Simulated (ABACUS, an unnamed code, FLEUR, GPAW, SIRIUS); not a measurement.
MnBr2: 5 runs at one level of theory

```xyz
3
Lattice="3.8200 0.0000 0.0000 -1.9100 3.3082 0.0000 0.0000 0.0000 6.1900" Properties=species:S:1:pos:R:3 pbc="T T T"
Br    1.9022    1.1251    4.6647
Br    0.0271    2.2574    1.5067
Mn    0.0127   -0.0251   -0.0037
```

Atoms were shifted at random by some hundredths of an Å from the given cell, which wasn't relaxed again for these runs.

Alike in all runs: task single point; functional PBEsol; k mesh 8 × 8 × 5; occupations fermi-dirac, width 0.05 eV; collinear spin, ferromagnetic start; no spin-orbit coupling. Pressure is positive in compression and, in plane waves, holds the error of the finite cutoff.

| program and potentials | plane-wave cutoff (eV) | notes | pressure (GPa) | net moment per atom (μB) | largest force (eV/Å) | energy over the undisturbed cell (meV/atom) |
| --- | --- | --- | --- | --- | --- | --- |
| ABACUS, PseudoDojo NC SR 0.4.1 PBEsol standard, plane waves | 1320 | - | -0.60 | 1.67 | 0.214 | -4.38 |
| SIRIUS, PseudoDojo 0.4.1 PBEsol standard (scalar relativistic) | 1307 | - | -0.60 | 1.67 | 0.217 | - |
| FLEUR, all-electron, FLAPW | - | - | - | 1.67 | 0.226 | -4.58 |
| unnamed code, all-electron LAPW, scalar-relativistic | - | - | -0.63 | 1.67 | 0.224 | - |
| GPAW, PAW data sets generated for this functional | 600 | - | -0.36 | 1.67 | 0.188 | - |

Force on atom 1 (Br), eV/Å:

| program and potentials | x | y | z |
| --- | --- | --- | --- |
| ABACUS, PseudoDojo NC SR 0.4.1 PBEsol standard, plane waves | 0.033 | -0.045 | 0.207 |
| SIRIUS, PseudoDojo 0.4.1 PBEsol standard (scalar relativistic) | 0.033 | -0.046 | 0.209 |
| FLEUR, all-electron, FLAPW | 0.033 | -0.044 | 0.219 |
| unnamed code, all-electron LAPW, scalar-relativistic | 0.032 | -0.044 | 0.217 |
| GPAW, PAW data sets generated for this functional | 0.034 | -0.048 | 0.179 |

The pressure spans -0.63 (unnamed code, all-electron LAPW, scalar-relativistic) to -0.36 GPa (GPAW, PAW data sets generated for this functional), with all-electron results at -0.63. All agree on the net moment per atom. The state is the one that the start led to, which needn't be the lowest.

Differences between rows come from potentials, basis sets and numerical settings, since the functional is the same but for its coding. Runs on potential files found faulty are left out.

Wall-clock times with 3 atoms in the input: PBEsol single point in the unnamed code, 93 s on 4 threads. The hosts were shared with other jobs. The unnamed code was a development build.
